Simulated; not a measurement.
## Compressing CoS: a fit and a missing row

CoS, P6_3/mmc, a = 3.347 Å, c = 5.134 Å. The structure is a COD entry; whether it is the stable form wasn't checked. The program: PBE, PAW, 420 eV, Γ-centred 15×15×8 mesh on 4 atoms, Gaussian smearing 0.10 eV; no spin polarisation. Shape and atoms are relaxed at each volume; pressure is positive in compression.

```
V (Å³/atom) P (GPa)
     10.958        ?
     11.332    19.13
     11.705    11.60
     12.079     5.29
     12.453    -0.01
     12.826    -4.45
     13.200    -8.17
     13.698   -12.20
```

Problem. Take V0 = 12.453 Å³/atom, count pressures from its P0 = -0.01 GPa, fit the third-order Birch–Murnaghan form to the other rows, and predict the missing pressure.

Solution. With the Eulerian strain f = ½[(V0/V)^(2/3) − 1] and y = (P − P0)/[3f(1 + 2f)^(5/2)], the form is the line y = B0 + 1.5 B0 (B0′ − 4) f. Rows (f, y): 0.03245, 168.0; 0.02108, 165.6; 0.01027, 163.5; -0.00974, 159.6; -0.01905, 157.3; -0.03077, 154.8. Means f = 0.0007067, y = 161.47; Σ(Δf)² = 0.003004, ΣΔfΔy = 0.6227; the slope is their ratio. y = 161.3 + 207.3 f GPa, so B0 = 161.3 GPa and B0′ = 4 + 2 × (207.3)/(3 × 161.3) = 4.86. At V = 10.958, f = 0.04450, y = 170.52 and P = 28.16 GPa. The run gave 28.12 GPa, so the fit is 0.04 GPa too high, a small miss on the scale of the series.

Spin polarisation was left out, and a magnetic state may lie lower.

Wall time of the runs with 4 atoms in the input, where recorded: PBE fixed-volume relaxation (7 runs), 25 to 34 s each; PBE cell relaxation, 41 s. They ran on one thread (processor not recorded). Each time covers all that its run computed. The program was a development build.
